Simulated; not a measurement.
Geometry optimisation: input, command and trajectory.

```yaml
crystal:
  lattice:
    - [0.0, 3.5955159094, 3.5955159094]
    - [3.5955159094, 0.0, 3.5955159094]
    - [3.5955159094, 3.5955159094, 0.0]
  atoms:
    - { symbol: Cs, position: [0.0, 0.0, 0.0] }
    - { symbol: Cl, position: [0.5, 0.5, 0.5] }
basis:
  ecutwfc: 420
kpoints:
  mp_grid: { grid: [6, 6, 6] }
hamiltonian:
  xc: pbe
scf:
  occupations: { method: gaussian, width: 0.02 }
output:
  forces: true
  stress: true
  eigenvalues: true
  write_density: true
  write_potential: true
  elf: true
  volumetric_format: npy
relax:
  adjacent_minimum: "off"
  f_tol: 0.01
  max_steps: 60
  cell: { stress_tol: 0.1 }
```

```bash
dft run input.yaml --threads 1 --pin off --max-ram 2560MiB --backend cpu --events-out ev --progress --plain --runs-dir out
```

Level of theory: DFT PBE, scalar-relativistic, plane waves, PAW.

Of 4 frames 3 are shown, positions in Å and forces in eV/Å; the SCF threshold varies from step to step. Steps run on the plane waves of an earlier cell, with a Pulay correction in the pressure. The basis is chosen afresh for the last frame, the zero of the energies, and at times for earlier ones too; energy and pressure step there, also at an unchanged geometry.

```xyz
2
Lattice="0.0000 3.5955 3.5955 3.5955 0.0000 3.5955 3.5955 3.5955 0.0000" Properties=species:S:1:pos:R:3:forces:R:3 pbc="T T T" step=1 free_energy_over_end_meV_per_atom=3.68 pressure_GPa=-0.52
Cs    0.0000    0.0000    0.0000    0.0000    0.0000    0.0000
Cl    3.5955    3.5955    3.5955    0.0000    0.0000    0.0000
2
Lattice="0.0000 3.5748 3.5748 3.5748 0.0000 3.5748 3.5748 3.5748 0.0000" Properties=species:S:1:pos:R:3:forces:R:3 pbc="T T T" step=2 free_energy_over_end_meV_per_atom=1.52 pressure_GPa=-0.35
Cs    0.0000    0.0000    0.0000    0.0000    0.0000    0.0000
Cl    3.5748    3.5748    3.5748    0.0000    0.0000    0.0000
2
Lattice="0.0000 3.5347 3.5347 3.5347 0.0000 3.5347 3.5347 3.5347 0.0000" Properties=species:S:1:pos:R:3:forces:R:3 pbc="T T T" step=4 free_energy_over_end_meV_per_atom=0.00 pressure_GPa=0.04
Cs    0.0000    0.0000    0.0000    0.0000    0.0000    0.0000
Cl    3.5347    3.5347    3.5347    0.0000    0.0000    0.0000
```

The run took 6.5 s on 1 thread of AMD EPYC 7R43 64-Core Processor (Zen 3), with other jobs on the host, peak memory 0.38 GiB.